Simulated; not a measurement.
**TaN: a jump of O**

Theory: DFT PBE, scalar-relativistic, plane waves, PAW. Run with 420 eV cutoff, 5×5×4 k-mesh, shifted by half a step, Gaussian smearing of 0.10 eV, no spin polarisation.

Host crystal, relaxed:

```
CELL_PARAMETERS angstrom
5.26356 0.00000 0.00000
-2.63178 4.55838 0.00000
0.00000 0.00000 2.92180
ATOMIC_POSITIONS crystal
Ta 0.00000 0.00000 0.00000
Ta 0.33333 0.66667 0.50000
Ta 0.66667 0.33333 0.50000
N 0.50000 0.00000 0.00000
N 0.50000 0.50000 0.00000
N 0.00000 0.50000 0.00000
```

In a supercell of 12 host sites, interstitial O hops to an equivalent place, moving 1.36 Å between the relaxed ends. Climbing-image nudged elastic band at fixed cell with images 0 (start) to 6 (end), the path measured over all atoms, converged to 0.05 eV/Å; the order of the saddle wasn't checked, and the small cell leaves errors of about a tenth of an eV.

Supercell rows in host cell vectors: 0 1 0; 1 0 0; 0 0 -2. O was set at (0.000, 0.250, 0.500) of the host cell.

At the relaxed start O has 2 Ta at 2.04 Å, 2 Ta at 2.06 Å, 4 N at 2.39 Å, 2 N at 2.40 Å.

Spin-orbit coupling is left out, which matters for the bands and energies of heavy elements.

Q: How high is the barrier, and where does the atom pass?

A: 3.85 eV at image 3, where O has 2 Ta at 2.05 Å, 1 Ta at 2.09 Å, 4 N at 2.56 Å.

Time and hardware: a run of the PBE path search behind this (13 atoms in its input) took 9 min (wall time) on 4 threads of Intel Xeon Platinum 8375C (Ice Lake), with a peak memory of 1.9 GiB. Command: `dft run input.yaml --threads 4 --pin off --max-ram 10240MiB --backend cpu --events-out ev --progress --plain --runs-dir out`. The machine was shared with other jobs. The program was a development build.
